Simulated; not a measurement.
The system is MnSe.

```xyz
2
Lattice="0.0000 2.9100 2.9100 2.9100 0.0000 2.9100 2.9100 2.9100 0.0000" Properties=species:S:1:pos:R:3 pbc="T T T"
Se    4.3650    4.3650    4.3650
Mn    0.0000    0.0000    0.0000
```

Base run:

* Program: an electronic-structure code
* Functional: PBE0
* Potentials or basis: built-in PAW
* Cutoff: 420 eV (not typed: the program's choice for these potentials)
* k mesh: 6 × 6 × 6
* Occupations: fermi-dirac, width 0.05 eV
* Spin: collinear spin, ferromagnetic start
* Starting moments: [0.0, 4.0] μB

Its results: band gap on the k mesh 2.23 eV, indirect (least direct gap 2.27 eV); pressure 4.4 GPa; net moment 5.00 μB per cell; site moments Se +0.05; Mn +4.43 μB.

Task: The run is repeated on the same cell with these changes: functional from PBE0 to HSE06. What comes out?

Result: Band gap on the k mesh 1.54 eV, indirect (least direct gap 1.64 eV); pressure 4.4 GPa; net moment 5.00 μB per cell; site moments Se +0.05; Mn +4.43 μB.

Caveats: the magnetic or orbital state may not be the lowest; a cell with one magnetic atom can't hold antiferromagnetic order, which such compounds often take; the PAW data sets come from PBE, with cores solved anew for the run's functional, which leaves a small shift of forces and pressure; the thresholds are loose for stress.

Wall times with 2 atoms in the input: PBE0 single point, 37 s; HSE06 band structure, 2.6 min. They ran on one NVIDIA H100 GPU, with 2 threads of AMD EPYC 7R13 (Zen 3). This isn't a like-for-like benchmark. The hosts were shared, so the times are rough. The program was a development build.
